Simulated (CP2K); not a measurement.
GeSe in CP2K: the effect of functional

GeSe:

```xyz
8
Lattice="10.7900 0.0000 0.0000 0.0000 3.8200 0.0000 0.0000 0.0000 4.3800" Properties=species:S:1:pos:R:3 pbc="T T T"
Se    1.5969    0.9550    2.2031
Se    6.9919    0.9550    4.3669
Se    3.7981    2.8650    0.0131
Se    9.1931    2.8650    2.1769
Ge    9.4844    0.9550    0.4643
Ge    4.0894    0.9550    1.7257
Ge    6.7006    2.8650    2.6543
Ge    1.3056    2.8650    3.9157
```

Alike in all runs:

| Quantity | Value |
| --- | --- |
| Program | CP2K 2026.2 |
| Task | atomic charges |
| Potentials or basis | POTENTIAL_UZH Se GTH-PBE-q6, Ge GTH-PBE-q4; DZVP-MOLOPT-PBE-GTH basis |
| Density cutoff | 9184 eV |
| k mesh | 2 × 5 × 5 |
| Occupations | fermi-dirac, width 0.05 eV |
| Spin | no spin polarisation |

Problem. One run gave: gap on the mesh 0.92 eV; pressure 4.2 GPa; largest force 0.23 eV/Å. Which functional did it use?
A. HLE16
B. SCAN
C. LDA
D. BLYP
E. RPBE

Solution. B.

```csv
functional,gap on the mesh (eV),pressure (GPa),largest force (eV/Å)
LDA,0.62,2.2,0.39
PBEsol,0.64,2.4,0.35
BLYP,0.87,8.5,0.28
RPBE,0.77,5.1,0.25
HLE16,1.11,-6.1,1.11
SCAN,0.92,4.2,0.23
```

Caveats: the potentials were made for another functional, which shifts forces and pressure; an odd mesh through Γ misses points on the zone boundary, where band edges often lie; the basis of atomic orbitals isn't converged, which shifts pressures, moduli and gaps; the potentials were made for a functional far from this one (some runs).

Runs at the PBE level aren't shown here.

Timing: 6 timed runs behind this (inputs of 8 atoms) took 20 to 67 s of wall time each (median 24 s), on one thread of Arm Neoverse V2. Launch command: `OMP_NUM_THREADS=1 cp2k.psmp -i gese_charges.inp -o gese_charges.out`. The hosts were shared with other jobs.
